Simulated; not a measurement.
## Coordination and ¹⁷O quadrupole coupling in Sr3Ti2O7

Cell: an entry of the Crystallography Open Database (COD) whose atoms were relaxed with PBE, the cell held.

```cif
data_Sr3Ti2O7
_symmetry_space_group_name_H-M 'I4/mmm'
_symmetry_Int_Tables_number 139
_cell_length_a 3.8990
_cell_length_b 3.8990
_cell_length_c 20.4000
_cell_angle_alpha 90.000
_cell_angle_beta 90.000
_cell_angle_gamma 90.000
loop_
_atom_site_label
_atom_site_type_symbol
_atom_site_symmetry_multiplicity
_atom_site_Wyckoff_symbol
_atom_site_fract_x
_atom_site_fract_y
_atom_site_fract_z
Sr1 Sr 2 b 0.0000 0.0000 0.5000
Sr2 Sr 4 e 0.0000 0.0000 0.3153
Ti Ti 4 e 0.0000 0.0000 0.0979
O6 O 2 a 0.0000 0.0000 0.0000
O7 O 4 e 0.0000 0.0000 0.1942
O9 O 8 g 0.0000 0.5000 0.0963
```

One atom of each set is listed; the run and its k-mesh use a cell of 12 atoms with edges of 10.57, 10.57, 10.57 Å.

The numbers come from a DFT calculation (PBE, plane waves and PAW (field gradients read without the response of the frozen cores, which leaves them typically 4 to 6 % off), scalar-relativistic, 420 eV cutoff, Γ-centred 7×7×7 k-points, Fermi–Dirac smearing 0.02 eV).

Q(¹⁷O) = -25.58 mb.

Task: Order the O environments from the weakest to the strongest quadrupole coupling.
A. O9: 2 Ti at 1.95 Å, angle 178°; also 4 Sr at 2.66–2.77 Å
B. O7: 1 Ti at 1.97 Å; also 5 Sr at 2.47–2.76 Å
C. O6: 2 Ti at 2.00 Å, angle 180°; also 4 Sr at 2.76 Å

Result: B (0.359 MHz, η = 0.00), A (0.794 MHz, η = 0.49), C (1.00 MHz, η = 0.00).

An axis of threefold or higher order runs through O7 and O6, so V_zz lies along it and η is zero. At O9 V_zz points along the line of its two bonds (within 1°). Like point charges on the first shell alone (each adding as 1/d³) would give another order (O7 < O6 < O9): the covalent part of each bond and the atoms beyond the first shell count as well.

Time and hardware: the run behind this (12 atoms in its input) took 48 s on one thread of AMD EPYC 9R14 (Zen 4), with a peak memory of 0.66 GiB. Launch command: `dft run input.yaml --threads 1 --pin off --max-ram 3072MiB --backend cpu --events-out ev --progress --plain --runs-dir out`. The host was shared, and the program was a development build.
